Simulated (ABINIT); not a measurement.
# LaSb (Fm-3m) in ABINIT: a series of runs, part 2 of 2

ABINIT 10.8.3 (patched build). The steps go on from the part before.

### Step 5. Single point, PBEsol

The input, run.abi:

```
# Pseudopotentials
pp_dirpath "./"
pseudos "La.upf, Sb.upf"

# Structure
acell 8.6721856409 8.6721856409 8.6721856409
rprim
     0.0000000000     0.7071067812     0.7071067812
     0.7071067812     0.0000000000     0.7071067812
     0.7071067812     0.7071067812     0.0000000000
ntypat 2
znucl 57 51
natom 2
typat 1 2
xred
     0.0000000000     0.0000000000     0.0000000000
     0.5000000000     0.5000000000     0.5000000000

# Plane-wave basis
ecut 50.0

# k points
kptopt 1
ngkpt 5 5 5
nshiftk 1
shiftk 0.0 0.0 0.0

# Exchange and correlation
ixc -116133

# Bands and occupations
nband 20
occopt 3
tsmear 0.05 eV

# SCF cycle
nstep 100
tolvrs 1.0e-10

# Output
iomode 3
prtwf 0
prtden 0
prteig 0
prtebands 0
```

Potentials or basis: PseudoDojo NC SR PBEsol v0.4.1 standard.

On the command line:

```sh
$ mpirun --bind-to none -np 4 abinit run.abi > log 2>&1
```

run.abo:

```text
.Version 10.8.3 of ABINIT
 Symmetries : space group Fm -3 m (#225); Bravais cF (face-center cubic)
================================================================================
 Values of the parameters that define the memory need of the present run
     intxc =       0    ionmov =       0      iscf =       7    lmnmax =       8
     lnmax =       8     mgfft =      60  mpssoang =       4    mqgrid =    3001
     natom =       2  nloc_mem =       1    nspden =       1   nspinor =       1
    nsppol =       1      nsym =      48    n1xccc =    2501    ntypat =       2
    occopt =       3   xclevel =       2
       mpw =        7813          nfft =      216000          nkpt =          10
================================================================================
================================================================================

--------------------------------------------------------------------------------
------------- Echo of variables that govern the present computation ------------
--------------------------------------------------------------------------------
 -outvars: echo values of preprocessed input variables --------
            acell      8.6721856409E+00  8.6721856409E+00  8.6721856409E+00 Bohr
              amu      1.38905500E+02  1.21753000E+02
             ecut      5.00000000E+01 Hartree
              ixc     -116133
         kptrlatt        5    0    0      0    5    0      0    0    5
          kptrlen      4.33609282E+01
            natom           2
            nband          20
            ngfft          60      60      60
             nkpt          10
            nstep         100
             nsym          48
           ntypat           2
           occopt           3
           prtden           0
        prtebands           0
           prteig           0
            prtwf           0
            rprim      0.0000000000E+00  7.0710678120E-01  7.0710678120E-01
                       7.0710678120E-01  0.0000000000E+00  7.0710678120E-01
                       7.0710678120E-01  7.0710678120E-01  0.0000000000E+00
          spgroup         225
           tolvrs      1.00000000E-10
           tsmear      1.83746611E-03 Hartree
            typat      1  2
           xangst      0.0000000000E+00  0.0000000000E+00  0.0000000000E+00
                       3.2449999978E+00  3.2449999978E+00  3.2449999978E+00
[... 151 lines left out ...]
    2      3.24499999784884     3.24499999784884     3.24499999784884

 cartesian forces (hartree/bohr) at end:
    1     -0.00000000000000    -0.00000000000000    -0.00000000000000
    2     -0.00000000000000    -0.00000000000000    -0.00000000000000
 frms,max,avg= 0.0000000E+00 0.0000000E+00   0.000E+00  0.000E+00  0.000E+00 h/b

 cartesian forces (eV/Angstrom) at end:
    1     -0.00000000000000    -0.00000000000000    -0.00000000000000
    2     -0.00000000000000    -0.00000000000000    -0.00000000000000
 frms,max,avg= 0.0000000E+00 0.0000000E+00   0.000E+00  0.000E+00  0.000E+00 e/A
 length scales=  8.672185640900  8.672185640900  8.672185640900 bohr
              =  4.589123006771  4.589123006771  4.589123006771 angstroms
 Fermi (or HOMO) energy (hartree) =   0.23504   Average Vxc (hartree)=  -0.36685
 Eigenvalues (hartree) for nkpt=  10  k points:
 kpt#   1, nband= 20, wtk=  0.00800, kpt=  0.0000  0.0000  0.0000 (reduced coord)
  -0.95416   -0.77709   -0.77709   -0.77602   -0.77602   -0.77602   -0.35152   -0.35152
  -0.35152   -0.08971    0.24771    0.24771    0.24771    0.28642    0.28642    0.28642
   0.31149    0.31286    0.31287    0.32557
      occupation numbers for kpt#   1
   2.00000    2.00000    2.00000    2.00000    2.00000    2.00000    2.00000    2.00000
   2.00000    2.00000    0.00202    0.00202    0.00202    0.00000    0.00000    0.00000
   0.00000    0.00000    0.00000    0.00000
 prteigrs : prtvol=0 or 1, do not print more k-points.

--- !EnergyTerms
iteration_state     : {dtset: 1, }
comment             : Components of total free energy in Hartree
kinetic             :  6.15784005102083E+01
hartree             :  2.81810322509953E+01
xc                  : -3.08515694091479E+01
Ewald energy        : -7.93347582741090E+01
psp_core            :  3.12564334343975E+00
local_psp           : -9.33387252543813E+01
non_local_psp       : -1.53471420083655E+01
internal            : -1.25987118841360E+02
'-kT*entropy'       : -2.52344706500549E-04
total_energy        : -1.25987371186067E+02
total_energy_eV     : -3.42829101945984E+03
band_energy         : -1.08128200334268E+01
...

 Cartesian components of stress tensor (hartree/bohr^3)
  sigma(1 1)=  3.26665664E-05  sigma(3 2)=  0.00000000E+00
  sigma(2 2)=  3.26665664E-05  sigma(3 1)=  0.00000000E+00
  sigma(3 3)=  3.26665664E-05  sigma(2 1)=  0.00000000E+00

-Cartesian components of stress tensor (GPa)         [Pressure= -9.6108E-01 GPa]
- sigma(1 1)=  9.61083565E-01  sigma(3 2)=  0.00000000E+00
- sigma(2 2)=  9.61083565E-01  sigma(3 1)=  0.00000000E+00
- sigma(3 3)=  9.61083565E-01  sigma(2 1)=  0.00000000E+00

== END DATASET(S) ==============================================================
================================================================================

 -outvars: echo values of variables after computation  --------
            acell      8.6721856409E+00  8.6721856409E+00  8.6721856409E+00 Bohr
           etotal     -1.2598737119E+02
            fcart     -0.0000000000E+00 -0.0000000000E+00 -0.0000000000E+00
                      -0.0000000000E+00 -0.0000000000E+00 -0.0000000000E+00
            rprim      0.0000000000E+00  7.0710678120E-01  7.0710678120E-01
                       7.0710678120E-01  0.0000000000E+00  7.0710678120E-01
                       7.0710678120E-01  7.0710678120E-01  0.0000000000E+00
           strten      3.2666566405E-05  3.2666566405E-05  3.2666566405E-05
                       0.0000000000E+00  0.0000000000E+00  0.0000000000E+00
           xangst      0.0000000000E+00  0.0000000000E+00  0.0000000000E+00
                       3.2449999978E+00  3.2449999978E+00  3.2449999978E+00
             xred      0.0000000000E+00  0.0000000000E+00  0.0000000000E+00
                       5.0000000000E-01  5.0000000000E-01  5.0000000000E-01
 Calculation completed.
```

Hardware: 4 MPI ranks of Intel Xeon Platinum 8259CL at 2.50GHz (Skylake/Cascade Lake), shared host.

What came out:

* Free energy: -3428.2910 eV
* Pressure: -1.0 GPa
* Band gap on the k mesh: none (metal or under the smearing width)
* Valence electrons inside the program's atomic spheres: La 6.04; Sb 11.26

### Step 6. Overview

```csv
task,potentials or basis,cell,cutoff (eV),cell freedom (optcell),optimiser (ionmov),cutoff smearing ecutsm (Ha),force stop (Ha/bohr),fine-grid cutoff,gap on the mesh (eV),pressure (GPa)
relaxation of cell and atoms,PseudoDojo NC SR PBEsol v0.4.1 standard,relaxed,1497,2,2,0.5,2e-05,-,none,0.0
single point,PseudoDojo NC SR PBEsol v0.4.1 standard,cell relaxed,1497,-,-,-,-,-,none,0.0
single point,JTH PAW PBE v2.0,as given,408,-,-,-,-,816.342 eV,none,-
single point,PseudoDojo NC SR PBEsol v0.4.1 standard,as given,1361,-,-,-,-,-,none,-1.0
```

Alike in all rows: level PBEsol; no spin polarisation; k mesh 5 × 5 × 5; smearing fermi-dirac 0.05 eV.

Caveats: the PAW data sets were made with another functional, which shifts forces and pressure a little (some runs).

Absolute energies hang on the potentials; compare differences alone.
